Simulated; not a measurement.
# BW2 (I4/mcm): further runs

Aim: see how the results for BW2 move with the level of theory and the settings. Levels: LDA, PBE, PBEsol. Tasks: band structure.

Program: an electronic-structure code. These are calculated values, not measurements. Logs are shortened: lines on timing, memory, paths and dates and some standing lists are left out, and cuts for length are marked.

## 1. The structure

It takes space group I4/mcm (No. 140, tetragonal). Conventional cell: a = 5.568 Å, b = 5.568 Å, c = 4.744 Å, α = 90.00°, β = 90.00°, γ = 90.00°. W (site symmetry m2m) has 4 B at 2.38 Å and 3 W at 2.66 to 2.69 Å as nearest neighbours. Around B (site symmetry 422) lie 2 B at 2.37 Å and 8 W at 2.38 Å.

## 2. Band structure, LDA

input.yaml reads:

```yaml
crystal:
  lattice:
    - [-2.784, 2.784, 2.372]
    - [2.784, -2.784, 2.372]
    - [2.784, 2.784, -2.372]
  atoms:
    - { symbol: W, position: [0.8308, 0.6692, 0.5] }
    - { symbol: W, position: [0.3308, 0.8308, 0.1616] }
    - { symbol: W, position: [0.1692, 0.3308, 0.5] }
    - { symbol: W, position: [0.6692, 0.1692, 0.8384] }
    - { symbol: B, position: [0.75, 0.75, 0.0] }
    - { symbol: B, position: [0.25, 0.25, 0.0] }
hamiltonian:
  xc: lda
  pseudopotentials: { kind: paw }
kpoints:
  mp_grid: { grid: [5, 5, 5] }
  band_path:
    path:
      - [[0.0, 0.0, 0.0], [0.0, 0.0, 0.5], [-0.5, 0.5, 0.5], [0.0, 0.0, 0.0], [0.4314808966, 0.4314808966, -0.4314808966], [0.25, 0.25, 0.25], [0.0, 0.5, 0.0], [-0.4314808966, 0.5685191034, 0.4314808966], [-0.5, 0.5, 0.5]]
      - [[0.0, 0.0, 0.5], [0.25, 0.25, 0.25]]
    npoints: 14
scf:
  occupations: { method: fermi_dirac, width: 0.05 }
  n_extra_bands: 15
output:
  forces: true
  stress: true
  eigenvalues: true
  fatbands: true
```

Potentials or basis: built-in PAW.

Run with:

```console
> dft run input.yaml --threads 2 --pin off --max-ram 5632MiB --backend cpu --events-out ev --progress --plain --runs-dir out
```

Output:

```text
Warning: RAYON_NUM_THREADS=2 ignored (pool sized by the plan → 2); use --threads N
scf.n_extra_bands = 15 over 31 filled bands (N_el = 62.0): the run solves 46 bands
Engine: dft, aarch64-unknown-linux-gnu
Pseudopotentials: kind: paw
Pseudopotential: W, paw, valence charge 14, recommended cutoff 420 eV (normal), W.paw
Pseudopotential: B, paw, valence charge 3, recommended cutoff 420 eV (normal), B.paw
Functional definition: SPW92
  exchange = slater_x
  correlation = pw_c
Crystal: 6 atoms, lattice volume = 73.538 Å³
Basis set: ecut = 420 eV, 1463 PW (Γ)
Bands: 46, of which v1, the nominal top of the filled ones, is band 31 counted from 1 (30 counted from 0)
Symmetry: 16 space group operations
Space group: I4/mcm (ITA 140), of the structure as read, at distance tolerance 4.2e-5 Å
k-points: 18 of 125
Non-local potential: W, projectors of the file, l = 0: 3, l = 1: 2, l = 2: 2, l = 3: 1
Non-local potential: B, projectors of the file, l = 0: 2, l = 1: 2, l = 2: 1
PAW form: soft (Blöchl's): semilocal exchange-correlation on the pseudo side does not see the compensation charge
PAW frozen core: W, regenerated for the run's functional, and the local potential with it (the file was generated under x = pbe(κ = 0.804, μ = 0.2195149727645171), c = pbe(β = 0.06672455060314922))
PAW frozen core: B, regenerated for the run's functional, and the local potential with it (the file was generated under x = pbe(κ = 0.804, μ = 0.2195149727645171), c = pbe(β = 0.06672455060314922))
PAW one-centre angular grid: W, 590 points (default); XC on 64 Gauss nodes
PAW one-centre angular grid: B, 110 points (default); XC on 64 Gauss nodes
Initial density: superposition of atomic densities (neutral atoms: chi_scale 0, normalization atom), corrected by the library's trained network
Initial wavefunctions: pseudopotential atomic-orbital guess
Functional: x = slater, c = lda
SCF iter   1: F=—  HF=-40820.647003 eV  |F-HF|=—  |Δ(HF+E_count)|=         —  Δρ=7.58e-3  dr2=4.98e-2  ethr=1.77e-3  ⟨swp⟩=5.6  Hψ=3329  notcnv=0  defer=58
preconditioner: auto → Kerker (q_TF=auto, 2.652 Å⁻¹)  [metal: Δε(μ)=0.006 eV  Ē_g=8.596 eV  σ=0.050 eV  W_gap=0.03  n_scr=18 (ndim 8)  ℏωp=23.7 eV  f_vac=0.000  D(μ)=3.19/eV (n_scr^D=18)]
SCF iter   2: F=—  HF=-40820.639301 eV  |F-HF|=—  |Δ(HF+E_count)|=   7.70e-3  Δρ=4.57e-3  dr2=1.91e-2  ethr=8.03e-5  ⟨swp⟩=1.0  Hψ=972  notcnv=0  defer=72
SCF iter   3: F=—  HF=-40820.634582 eV  |F-HF|=—  |Δ(HF+E_count)|=   4.72e-3  Δρ=3.81e-4  dr2=1.05e-4  ethr=3.08e-5  ⟨swp⟩=2.0  Hψ=1003  notcnv=0  defer=72
SCF iter   4: F=—  HF=-40820.634551 eV  |F-HF|=—  |Δ(HF+E_count)|=   3.14e-5  Δρ=7.28e-5  dr2=2.18e-6  ethr=1.69e-7  ⟨swp⟩=2.6  Hψ=1242  notcnv=0  defer=72
SCF iter   5: F=—  HF=-40820.634551 eV  |F-HF|=—  |Δ(HF+E_count)|=   6.86e-7  Δρ=1.42e-5  dr2=1.78e-7  ethr=3.52e-9  ⟨swp⟩=2.1  Hψ=1049  notcnv=0  defer=72
SCF iter   6: F=-40820.634551 eV  HF=-40820.634551 eV  |F-HF|=1.60e-9  |Δ(HF+E_count)|=   5.78e-8  Δρ=2.34e-6  dr2=3.28e-9  ethr=1.61e-10  ⟨swp⟩=9.3  Hψ=3322  notcnv=0
SCF 1 converged in 6 iterations: F = -40820.634551 eV  dr2 = 3.28e-9
NSCF: frozen V_eff on 128 k-points
SCF converged after 6 iterations
Free energy (F): -40820.634551 eV
Harris-Foulkes:  -40820.634551 eV  (|F-HF|=1.60e-9)
Internal energy: -40820.607673 eV  (E = F + TS)
E sigma→0 (E₀):  -40820.621112 eV
Entropy (-TS):   -0.026879 eV (-4.480 meV/atom)
Fermi energy:    21.386672 eV
--- Per-component energies (eV) ---
  E_band       = -312.580448
  E_kinetic    = 1905.134545
  E_local      = -2560.174912  (includes V_loc(G=0)·N_el)
  E_nonlocal   = 46.775983
  E_hartree    = 929.654771
  E_xc         = -1127.549679
  E_vxc        = -1036.250932  (∫ρ·V_xc dr)
  E_paw        = -33383.700762  (= ΣΔE_a)
  E_vpaw       = -527.375583  (= ΣTr[D̂ρ^β])
  E_aug_tail   = -0.000240  (compensation charges beyond the density's cutoff)
  E_ewald      = -6631.971659
  E_core_change = 1.224280  (= ΣΔE_core)
  E_smearing   = -0.026879  (= −TS)
  E_closure    = -0.000000  (closes the sum)
  Σ components = -40820.634551   (vs F -40820.634551, Δ=0.00e0)
--- Forces (eV/Å), atoms counted from 1 ---
  atom   1  W     -0.08365137     0.08365137     0.00000000
  atom   2  W      0.08365137     0.08365137     0.00000000
  atom   3  W      0.08365137    -0.08365137     0.00000000
  atom   4  W     -0.08365137    -0.08365137     0.00000000
  atom   5  B     -0.00000000     0.00000000     0.00000000
  atom   6  B      0.00000000     0.00000000     0.00000000
  max |Σ_I F_I| component: 4.86e-17 eV/Å
--- Stress (GPa, compression-positive) ---
       -9.836873       0.000000       0.000000
        0.000000      -9.836873       0.000000
        0.000000      -0.000000      -8.003864
  P = ⅓ Tr σ = -9.2259 GPa (-92.259 kbar)
--- Band table (eV; the first three rows and the last of 18) ---
  k-point 0: bands = ["-52.6798", "-52.5942", "-52.5206", "-52.5206", "-17.2642", "-17.2376", "-17.2376", "-17.1675", "-17.1675", "-17.0431", "-16.9851", "-16.7332", "-16.6628", "-16.3537", "-16.3249", "-16.3249", "9.2275", "13.1829", "15.4981", "16.6830", "16.6830", "16.8514", "17.1406", "17.9429", "17.9429", "18.1775", "18.1775", "18.6830", "19.9426", "20.3171", "21.4231", "22.1327", "22.1327", "22.7962", "23.7986", "23.7986", "24.7936", "27.0399", "27.0399", "27.2040", "27.2177", "27.3539", "27.3539", "27.7854", "28.6646", "28.9645"]
  k-point 1: bands = ["-52.6683", "-52.5958", "-52.5307", "-52.5206", "-17.2797", "-17.2740", "-17.2382", "-17.1631", "-17.1508", "-16.9864", "-16.9100", "-16.7866", "-16.6044", "-16.4174", "-16.3671", "-16.3318", "9.6996", "13.4796", "14.8109", "15.8622", "16.8313", "17.3183", "17.4008", "17.6705", "17.7471", "17.9913", "18.3221", "18.4707", "20.2018", "20.5001", "21.3497", "21.3624", "21.4765", "23.5690", "23.9088", "24.7033", "25.0464", "25.7548", "26.4138", "26.4791", "26.7005", "27.1967", "27.8342", "28.7746", "28.7852", "28.8891"]
  k-point 2: bands = ["-52.6453", "-52.5967", "-52.5531", "-52.5207", "-17.3372", "-17.2390", "-17.1887", "-17.1342", "-17.0961", "-16.9765", "-16.9147", "-16.8453", "-16.5309", "-16.4977", "-16.4118", "-16.3484", "10.7889", "13.7209", "14.1899", "15.2233", "16.2695", "16.5772", "17.1603", "17.5340", "17.7367", "18.0194", "18.5825", "19.0616", "20.3973", "20.7045", "20.9186", "21.4841", "21.4964", "22.7854", "24.1130", "25.2571", "25.3079", "25.5815", "25.7652", "26.0491", "26.4806", "26.5303", "27.9507", "28.9608", "29.1468", "30.3225"]
  k-point 17: bands = ["-52.6088", "-52.5975", "-52.5655", "-52.5444", "-17.5228", "-17.3333", "-17.2564", "-17.0694", "-17.0683", "-16.9458", "-16.7365", "-16.7015", "-16.4997", "-16.4864", "-16.4571", "-16.4306", "12.0628", "13.7527", "14.5244", "14.5312", "15.2579", "16.4359", "17.1351", "17.7087", "17.9259", "18.6794", "18.6879", "18.8811", "19.6272", "20.3440", "20.7403", "21.3766", "22.1129", "22.2844", "22.8203", "23.2811", "24.2104", "24.4954", "24.5452", "25.5257", "27.0305", "27.9807", "28.1440", "29.8650", "30.6089", "31.1002"]
```

Wall time 19 s (2 threads of Arm Neoverse N1, shared host); peak memory 0.43 GiB.

Results:

```yaml
Free_energy: -40820.6346 eV
Pressure: -9.2 GPa
Largest_force: 0.118 eV/Å
Band_gap_on_the_k_mesh: none (metal or under the smearing width)
```

Forces in eV/Å, atoms in the order of the input:
```
W   -0.084  0.084  0.000
W    0.084  0.084  0.000
W    0.084 -0.084  0.000
W   -0.084 -0.084  0.000
B    0.000  0.000  0.000
B    0.000  0.000  0.000
```

Levels at the corners of the path, in eV from the Fermi level:
| point | band 27 | band 28 | band 29 | band 30 | band 31 | band 32 | band 33 | band 34 | band 35 | band 36 |
| --- | --- | --- | --- | --- | --- | --- | --- | --- | --- | --- |
| Γ | -3.21 | -2.70 | -1.44 | -1.07 | 0.04 | 0.75 | 0.75 | 1.41 | 2.41 | 2.41 |
| X | -2.75 | -2.17 | -1.20 | -0.52 | -0.51 | 0.37 | 0.41 | 0.75 | 2.80 | 3.84 |
| M | -1.89 | -1.88 | -1.88 | -1.82 | -1.04 | 0.06 | 0.06 | 0.19 | 1.43 | 2.59 |
| Γ | -3.21 | -2.70 | -1.44 | -1.07 | 0.04 | 0.75 | 0.75 | 1.41 | 2.41 | 2.41 |
| Z | -2.16 | -1.85 | -1.85 | -1.30 | -0.84 | -0.34 | -0.34 | 0.59 | 0.93 | 3.01 |
| P | -3.17 | -3.17 | -2.02 | -2.02 | 0.12 | 0.12 | 1.48 | 1.48 | 2.61 | 2.61 |
| N | -2.88 | -2.88 | -1.63 | -1.63 | 0.31 | 0.31 | 1.94 | 1.94 | 2.53 | 2.53 |
| Z1 | -2.16 | -1.85 | -1.85 | -1.30 | -0.84 | -0.34 | -0.34 | 0.59 | 0.93 | 3.01 |
| M | -1.89 | -1.88 | -1.88 | -1.82 | -1.04 | 0.06 | 0.06 | 0.19 | 1.43 | 2.59 |
| X | -2.75 | -2.17 | -1.20 | -0.52 | -0.51 | 0.37 | 0.41 | 0.75 | 2.80 | 3.84 |
| P | -3.17 | -3.17 | -2.02 | -2.02 | 0.12 | 0.12 | 1.48 | 1.48 | 2.61 | 2.61 |

Caveat: spin-orbit coupling is left out, which moves the levels of the heavy elements; the PAW data sets come from PBE, with cores solved anew for the run's functional, which leaves a small shift of forces and pressure.

## 3. Band structure, PBE

input.yaml, as its differences from that of step 2:

```diff
@@ -13,3 +13,3 @@
 hamiltonian:
-  xc: lda
+  xc: pbe
   pseudopotentials: { kind: paw }
@@ -29,2 +29,2 @@
   eigenvalues: true
-  fatbands: true
+  fatbands: false
```

Potentials or basis: built-in PAW.

Run with:

```console
> dft run input.yaml --threads 2 --pin off --max-ram 5632MiB --backend cpu --events-out ev --progress --plain --runs-dir out
```

Output:

```text
Warning: RAYON_NUM_THREADS=2 ignored (pool sized by the plan → 2); use --threads N
scf.n_extra_bands = 15 over 31 filled bands (N_el = 62.0): the run solves 46 bands
[... 4 set-up lines as earlier in the session ...]
Functional definition: PBE
  parameter kappa = 0.804
  parameter beta = 0.06672455060314922
  exchange = pbe_x(kappa = kappa, mu = beta*pi^2/3)
  correlation = pbe_c(beta = beta)
Crystal: 6 atoms, lattice volume = 73.538 Å³
Basis set: ecut = 420 eV, 1463 PW (Γ), exchange–correlation on 64×64×64 points (8 copies of the dense FFT grid, shifted against one another)
Bands: 46, of which v1, the nominal top of the filled ones, is band 31 counted from 1 (30 counted from 0)
[... 2 set-up lines as earlier in the session ...]
k-points: 18 of 125
[... 7 set-up lines as earlier in the session ...]
Functional: x = pbe(κ = 0.804, μ = 0.2195149727645171), c = pbe(β = 0.06672455060314922)
SCF iter   1: F=—  HF=-41852.718978 eV  |F-HF|=—  |Δ(HF+E_count)|=         —  Δρ=5.22e-3  dr2=1.03e-2  ethr=1.77e-3  ⟨swp⟩=5.4  Hψ=3359  notcnv=0  defer=54
preconditioner: auto → Kerker (q_TF=auto, 2.652 Å⁻¹)  [metal: Δε(μ)=0.029 eV  Ē_g=8.672 eV  σ=0.050 eV  W_gap=0.15  n_scr=18 (ndim 8)  ℏωp=23.7 eV  f_vac=0.000  D(μ)=3.07/eV (n_scr^D=18)]
SCF iter   2: F=—  HF=-41852.718527 eV  |F-HF|=—  |Δ(HF+E_count)|=   4.52e-4  Δρ=3.09e-3  dr2=3.78e-3  ethr=1.66e-5  ⟨swp⟩=1.0  Hψ=972  notcnv=0  defer=65
SCF iter   3: F=—  HF=-41852.718321 eV  |F-HF|=—  |Δ(HF+E_count)|=   2.06e-4  Δρ=2.29e-4  dr2=2.44e-5  ethr=6.09e-6  ⟨swp⟩=2.3  Hψ=942  notcnv=0  defer=65
SCF iter   4: F=—  HF=-41852.718325 eV  |F-HF|=—  |Δ(HF+E_count)|=   4.37e-6  Δρ=4.03e-5  dr2=7.68e-7  ethr=3.93e-8  ⟨swp⟩=2.2  Hψ=1058  notcnv=0  defer=65
iter 5 did not close the SCF: its close was put off for the readings that it lacked (scf_convergence_deferred on its scf_iter line)
SCF iter   5: F=-41852.718325 eV  HF=-41852.718325 eV  |F-HF|=1.34e-8  |Δ(HF+E_count)|=   4.71e-8  Δρ=7.75e-6  dr2=3.69e-8  ethr=1.24e-9  ⟨swp⟩=2.3  Hψ=1023  notcnv=0  defer=65
SCF iter   6: F=-41852.718325 eV  HF=-41852.718325 eV  |F-HF|=4.87e-10  |Δ(HF+E_count)|=   5.22e-9  Δρ=1.11e-6  dr2=9.28e-10  ethr=5.95e-11  ⟨swp⟩=7.3  Hψ=3206  notcnv=0
SCF 1 converged in 6 iterations: F = -41852.718325 eV  dr2 = 9.28e-10
NSCF: frozen V_eff on 128 k-points
SCF converged after 6 iterations
Free energy (F): -41852.718325 eV
Harris-Foulkes:  -41852.718325 eV  (|F-HF|=4.87e-10)
Internal energy: -41852.692864 eV  (E = F + TS)
E sigma→0 (E₀):  -41852.705595 eV
Entropy (-TS):   -0.025461 eV (-4.244 meV/atom)
Fermi energy:    21.744640 eV
--- Per-component energies (eV) ---
  E_band       = -293.140328
  E_kinetic    = 1903.946470
  E_local      = -2530.904711  (includes V_loc(G=0)·N_el)
  E_nonlocal   = 22.444709
  E_hartree    = 926.721656
  E_xc         = -1135.647032
  E_vxc        = -1036.259928  (∫ρ·V_xc dr)
  E_paw        = -34407.282068  (= ΣΔE_a)
  E_vpaw       = -505.810053  (= ΣTr[D̂ρ^β])
  E_aug_tail   = -0.000229  (compensation charges beyond the density's cutoff)
  E_ewald      = -6631.971659
  E_smearing   = -0.025461  (= −TS)
  E_closure    = 0.000000  (closes the sum)
  Σ components = -41852.718325   (vs F -41852.718325, Δ=0.00e0)
--- Forces (eV/Å), atoms counted from 1 ---
  atom   1  W     -0.10314027     0.10314027    -0.00000000
  atom   2  W      0.10314027     0.10314027     0.00000000
  atom   3  W      0.10314027    -0.10314027    -0.00000000
  atom   4  W     -0.10314027    -0.10314027     0.00000000
  atom   5  B     -0.00000000    -0.00000000     0.00000000
  atom   6  B     -0.00000000     0.00000000     0.00000000
  max |Σ_I F_I| component: 2.78e-17 eV/Å
--- Stress (GPa, compression-positive) ---
        4.206705       0.000000       0.000000
        0.000000       4.206705       0.000000
        0.000000       0.000000       5.972191
  P = ⅓ Tr σ = 4.7952 GPa (47.952 kbar)
--- Band table (eV; the first three rows and the last of 18) ---
  k-point 0: bands = ["-52.3506", "-52.2655", "-52.1921", "-52.1921", "-16.9489", "-16.9240", "-16.9240", "-16.8495", "-16.8495", "-16.7252", "-16.6708", "-16.4166", "-16.3510", "-16.0434", "-16.0124", "-16.0124", "9.4555", "13.4341", "15.7869", "17.0119", "17.0119", "17.1426", "17.4537", "18.2411", "18.2411", "18.4808", "18.4808", "18.9987", "20.2951", "20.6860", "21.7815", "22.5212", "22.5212", "23.1905", "24.1670", "24.1670", "25.1748", "27.4259", "27.4259", "27.5995", "27.6068", "27.7294", "27.7294", "28.0725", "29.0890", "29.2763"]
  k-point 1: bands = ["-52.3391", "-52.2670", "-52.2022", "-52.1922", "-16.9659", "-16.9573", "-16.9245", "-16.8450", "-16.8353", "-16.6687", "-16.5947", "-16.4698", "-16.2929", "-16.1048", "-16.0567", "-16.0193", "9.9236", "13.7291", "15.1027", "16.1685", "17.1381", "17.6371", "17.7323", "17.9808", "18.0741", "18.2765", "18.6201", "18.7822", "20.5544", "20.8609", "21.7083", "21.7368", "21.8551", "23.9727", "24.2846", "25.0847", "25.4286", "26.1139", "26.7988", "26.8616", "27.0219", "27.5803", "28.2220", "29.0985", "29.1411", "29.3113"]
  k-point 2: bands = ["-52.3162", "-52.2679", "-52.2245", "-52.1922", "-17.0232", "-16.9254", "-16.8721", "-16.8190", "-16.7782", "-16.6589", "-16.5998", "-16.5282", "-16.2178", "-16.1866", "-16.1011", "-16.0358", "10.9961", "14.0101", "14.4266", "15.5346", "16.5948", "16.9072", "17.4857", "17.8520", "18.0655", "18.3135", "18.8719", "19.3722", "20.7610", "21.0672", "21.2794", "21.8365", "21.8634", "23.1532", "24.5242", "25.6472", "25.6986", "25.9560", "26.1405", "26.4237", "26.7807", "26.9100", "28.3313", "29.3818", "29.4765", "30.7144"]
  k-point 17: bands = ["-52.2799", "-52.2687", "-52.2368", "-52.2158", "-17.2084", "-17.0156", "-16.9403", "-16.7553", "-16.7523", "-16.6290", "-16.4203", "-16.3870", "-16.1864", "-16.1733", "-16.1461", "-16.1198", "12.2530", "14.0631", "14.8111", "14.8362", "15.5061", "16.7679", "17.4164", "18.0308", "18.2348", "18.9918", "19.0146", "19.2302", "19.9644", "20.6784", "21.1040", "21.7568", "22.4805", "22.6566", "23.2206", "23.6424", "24.5822", "24.8483", "24.9184", "25.9055", "27.3890", "28.3550", "28.3986", "30.2768", "31.0008", "31.5612"]
```

It took 11 s on 2 threads of Arm Neoverse N1, shared host; peak memory 0.44 GiB.

What came out:

```yaml
Free_energy: -41852.7183 eV
Pressure: 4.8 GPa
Largest_force: 0.146 eV/Å
Band_gap_on_the_k_mesh: none (metal or under the smearing width)
```

Forces in eV/Å, atoms in the order of the input:
```
W   -0.103  0.103  0.000
W    0.103  0.103  0.000
W    0.103 -0.103  0.000
W   -0.103 -0.103  0.000
B    0.000  0.000  0.000
B    0.000  0.000  0.000
```

Levels at the corners of the path, in eV from the Fermi level:
| point | band 28 | band 29 | band 30 | band 31 | band 32 | band 33 | band 34 | band 35 |
| --- | --- | --- | --- | --- | --- | --- | --- | --- |
| Γ | -2.75 | -1.45 | -1.06 | 0.04 | 0.78 | 0.78 | 1.45 | 2.42 |
| X | -2.22 | -1.19 | -0.52 | -0.51 | 0.38 | 0.41 | 0.76 | 2.85 |
| M | -1.89 | -1.89 | -1.85 | -1.03 | 0.07 | 0.07 | 0.22 | 1.48 |
| Γ | -2.75 | -1.45 | -1.06 | 0.04 | 0.78 | 0.78 | 1.45 | 2.42 |
| Z | -1.86 | -1.86 | -1.29 | -0.90 | -0.34 | -0.34 | 0.62 | 0.97 |
| P | -3.19 | -2.06 | -2.06 | 0.13 | 0.13 | 1.51 | 1.51 | 2.62 |
| N | -2.90 | -1.70 | -1.70 | 0.31 | 0.31 | 1.96 | 1.96 | 2.55 |
| Z1 | -1.86 | -1.86 | -1.29 | -0.90 | -0.34 | -0.34 | 0.62 | 0.97 |
| M | -1.89 | -1.89 | -1.85 | -1.03 | 0.07 | 0.07 | 0.22 | 1.48 |
| X | -2.22 | -1.19 | -0.52 | -0.51 | 0.38 | 0.41 | 0.76 | 2.85 |
| P | -3.19 | -2.06 | -2.06 | 0.13 | 0.13 | 1.51 | 1.51 | 2.62 |

Caveat: spin-orbit coupling is left out, which moves the levels of the heavy elements.

(Continued in part 2 of 2.)
